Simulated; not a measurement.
Input and command of a calculation (plane waves; scalar-relativistic PAW potentials unless the input names others):

```yaml
crystal:
  lattice:
    - [4.0241689445, 0.0, 0.0]
    - [-2.0120844723, 3.4850325351, 0.0]
    - [0.0, 0.0, 17.0610200249]
  atoms:
    - { symbol: In, position: [0.3333333333, 0.6666666667, 0.1682610745] }
    - { symbol: In, position: [0.6666666667, 0.3333333333, 0.6682610745] }
    - { symbol: In, position: [0.3333333333, 0.6666666667, 0.3317389255] }
    - { symbol: In, position: [0.6666666667, 0.3333333333, 0.8317389255] }
    - { symbol: Se, position: [0.3333333333, 0.6666666667, 0.5941941306] }
    - { symbol: Se, position: [0.6666666667, 0.3333333333, 0.0941941306] }
    - { symbol: Se, position: [0.3333333333, 0.6666666667, 0.9058058694] }
    - { symbol: Se, position: [0.6666666667, 0.3333333333, 0.4058058694] }
basis:
  ecutwfc: "520 ev"
kpoints:
  mp_grid: { grid: [12, 12, 2] }
hamiltonian:
  xc: r2scan
scf:
  occupations: { method: gaussian, width: 0.02 }
  max_iter: 50
output:
  forces: true
  eigenvalues: true
  stress: true
```

```bash
dft run input.yaml --threads 2 --pin off --max-ram 5120MiB --backend cpu --events-out ev --progress --plain --runs-dir out
```

**Question.** What is wrong with this input?

**Answer.** The program refuses it, because of a cutoff in the wrong unit (basis.ecutwfc: 500 → "520 ev"). With the sound run's settings it is accepted.

Abridged log:
```
Error: YAML parse error: error: line 16 column 12: unknown unit factor `ev` — a unit is read by its exact case: `eV` is a unit here, `ev` is not
  --> <input>:16:12
   |
14 |     - { symbol: Se, position: [0.6666666667, 0.3333333333, 0.4058058694] }
15 | basis:
16 |   ecutwfc: "520 ev"
   |            ^ unknown unit factor `ev` — a unit is read by its exact case: `eV` is a unit here, `ev` is not
17 | kpoints:
18 |   mp_grid: { grid: [12, 12, 2] }
   |
```